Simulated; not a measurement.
Crystal: AlAs.

```
As Al
1.0
     0.00000    2.83040    2.83040
     2.83040    0.00000    2.83040
     2.83040    2.83040    0.00000
As Al
1 1
Direct
  0.75000 0.75000 0.75000
  0.00000 0.00000 0.00000
```

| Item | Value |
| --- | --- |
| Program | unnamed code |
| Task | single point |
| Functional | PBE |
| Potentials or basis | all-electron LAPW, scalar-relativistic |
| Cutoff | 257 eV (chosen from the basis error) |
| Basis error allowed | 0.001 eV/atom |
| k mesh | 8 × 8 × 8 |
| Occupations | fermi-dirac, width 0.05 eV |
| Spin | no spin polarisation |

On this cell: pressure 2.6 GPa; largest force zero by symmetry; band gap on the k mesh 1.44 eV, indirect (least direct gap 2.05 eV).

The same run follows on a disturbed copy (atoms moved at random, drawn with an rms of 0.05 Å):

```
As Al
1.0
     0.00000    2.83040    2.83040
     2.83040    0.00000    2.83040
     2.83040    2.83040    0.00000
As Al
1 1
Direct
  0.74729 0.75182 0.73766
  0.99711 0.98821 0.00603
```

**Question.** What changes?

**Answer.** The energy moves by +10.7 meV/atom; pressure 2.7 GPa; largest force 0.660 eV/Å; band gap on the k mesh 1.27 eV, indirect (least direct gap 1.89 eV).

Forces on the atoms (eV/Å):
```
As   0.183  0.501 -0.389
Al  -0.183 -0.501  0.389
```

Stress tensor (GPa, compression positive):
```
 2.75  1.20 -1.56
 1.20  2.64 -0.54
-1.56 -0.54  2.69
```

A k mesh can miss the band edges.

Timing: of two timed runs behind this (PBE single point; inputs of 2 atoms), the shorter needed 8.9 s of wall time and the longer 72 s, on one thread of Arm Neoverse V2. Launch command: `dft run input.yaml --threads 1 --pin off --max-ram 3072MiB --backend cpu --events-out ev --progress --plain --runs-dir out`. The hosts were shared, and the program was a development build.
